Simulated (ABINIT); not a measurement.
Crystal: ScGa3.

```xyz
4
Lattice="4.0950 0.0000 0.0000 0.0000 4.0950 0.0000 0.0000 0.0000 4.0950" Properties=species:S:1:pos:R:3 pbc="T T T"
Ga    2.0475    2.0475    0.0000
Ga    2.0475    0.0000    2.0475
Ga    0.0000    2.0475    2.0475
Sc    0.0000    0.0000    0.0000
```

Base run:

| Property | Result |
| --- | --- |
| Program | ABINIT 10.8.3 (patched build) |
| Functional | RPBE |
| Potentials or basis | JTH PAW PBE v2.0 |
| Cutoff | 463 eV |
| k mesh | 7 × 7 × 7 |
| Occupations | fermi-dirac, width 0.05 eV |
| Spin | no spin polarisation |

Its results: band gap on the k mesh none (metal or under the smearing width); pressure 3.6 GPa.

Q: After a change of settings the same cell gave: band gap on the k mesh none (metal or under the smearing width); pressure 5.3 GPa. Which change was it?
A. functional from RPBE to SOGGA
B. functional from RPBE to PBE; k mesh from 7 × 7 × 7 to 3 × 3 × 3
C. functional from RPBE to rPW86PBE
D. functional from RPBE to PBE; k mesh from 7 × 7 × 7 to 9 × 9 × 9

A: C.

Caveats: the PAW data sets were made with another functional, which shifts forces and pressure a little.

Run times: 12 timed runs behind this (inputs of 4 atoms) took 11 s to 1.9 min of wall time each (median 82 s), on one thread of Arm Neoverse V2. For example: PBE single point (3 runs), 11 to 61 s each; PBE band structure, 1.8 min. Each time covers all that its run computed. The hosts were shared with other jobs, which can slow a run.
